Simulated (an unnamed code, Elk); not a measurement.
## ZnS by two all-electron programs

```
Zn S
1.0
     3.81100    0.00000    0.00000
    -1.90550    3.30042    0.00000
     0.00000    0.00000    6.23400
Zn S
2 2
Direct
  0.33333 0.66667 0.00000
  0.66667 0.33333 0.50000
  0.33333 0.66667 0.38500
  0.66667 0.33333 0.88500
```

Atoms are numbered in the order listed.

Conventional cell: a = 3.811 Å, b = 3.811 Å, c = 6.234 Å, α = 90.00°, β = 90.00°, γ = 120.00°. Around Zn (atom 1) lie 4 S at 2.31 to 2.40 Å. Around S (atom 3) lie 4 Zn at 2.31 to 2.40 Å.

The cell is COD entry 9008878, as deposited and not checked against the literature; nothing was relaxed. It differs from other determinations.

Levels of theory: DFT, PBE, all-electron LAPW, scalar-relativistic (unnamed code); DFT, PBE, all-electron APW+lo, Dirac cores, scalar-relativistic bands (Elk 11.2.3 with local patches).

For LAPW: a Γ-centred 8×8×5 k mesh, Fermi–Dirac smearing of 0.03 eV, basis error target 1 meV/atom, no spin polarisation. Elk uses a Γ-centred 7×7×4 k mesh, Fermi–Dirac smearing of 0.0136 eV, R·Kmax = 8 on the mean sphere radius, lmax = 10; local orbitals for empty d or f shells were added to the species files.

Levels are in eV from the valence-band top of each run, named by the unnamed code's filling and matched by band index.

| quantity | unnamed code | Elk | difference |
| --- | --- | --- | --- |
| band gap (eV) | 2.251 | 2.241 | -0.010 |
| third level below zero at M (0.500, 0.000, 0.000) | -2.248 | -2.251 | -0.003 |
| highest filled level at M (0.500, 0.000, 0.000) | -0.981 | -0.983 | -0.002 |
| lowest empty level at M (0.500, 0.000, 0.000) | 3.614 | 3.610 | -0.004 |
| third empty level at M (0.500, 0.000, 0.000) | 5.174 | 5.174 | 0.000 |
| third level below zero at L (0.500, 0.000, 0.500) | -1.659 | -1.662 | -0.003 |
| highest filled level at L (0.500, 0.000, 0.500) | -1.529 | -1.531 | -0.002 |
| lowest empty level at L (0.500, 0.000, 0.500) | 3.615 | 3.611 | -0.004 |
| third empty level at L (0.500, 0.000, 0.500) | 5.136 | 5.132 | -0.004 |
| third level below zero at Γ (0.000, 0.000, 0.000) | -0.011 | -0.012 | -0.001 |
| lowest empty level at Γ (0.000, 0.000, 0.000) | 2.251 | 2.242 | -0.009 |
| third empty level at Γ (0.000, 0.000, 0.000) | 6.279 | 6.270 | -0.009 |

Q: How closely do the listed levels (all under 8 eV) agree, and where least?

A: On average within 4 meV; the largest difference is 9 meV, for the third empty level at Γ (0.000, 0.000, 0.000). Mesh, smearing or basis can differ between the runs, so the differences give a measure of numerical error and don't rank the programs.

Wall times with 4 atoms in the input: unnamed code, 73 s on one thread of Intel Xeon Platinum 8488C (Sapphire Rapids). The times give a sense of scale. The hosts were shared, so the times are rough. The unnamed code was a development build.
